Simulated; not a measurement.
## Dy, hcp: geometry optimisation

These are results of DFT, RPBE, plane waves (420 eV) with PAW, scalar-relativistic, not measurements. The PAW files were generated under PBE, with cores re-solved for the functional.

k-point mesh 10×10×6, Fermi-Dirac smearing 0.05 eV, starting moments 5.00, -5.00 μB. Cell and atoms relax.

Starting structure:

```
Dy
1.0
     3.59030    0.00000    0.00000
    -1.79515    3.10929    0.00000
     0.00000    0.00000    5.64750
Dy
2
Cartesian
  0.0000 2.0729 1.4119
  1.7951 1.0364 4.2356
```

Question: What cell does the relaxation end in?

Answer: P6_3/mmc (spin ignored) with a = 3.710 Å, c = 6.002 Å (c/a = 1.618); 35.78 Å³ per atom against 31.52 at the start (13.5 %).

Question: How much energy does the relaxation gain?

Answer: 43.9 meV per atom.

Question: Which magnetic state does it end in?

Answer: antiferromagnetic, largest moment 4.71 μB in the atomic sphere; moments 4.71, -4.71 μB.

The f occupation was not exhaustively searched.

The RPBE relaxation behind this (2 atoms in its input) took 66 s of wall time on 4 threads of Arm Neoverse V1, with a peak memory of 0.6 GiB. The host was shared, so the time is rough. The program was a development build.
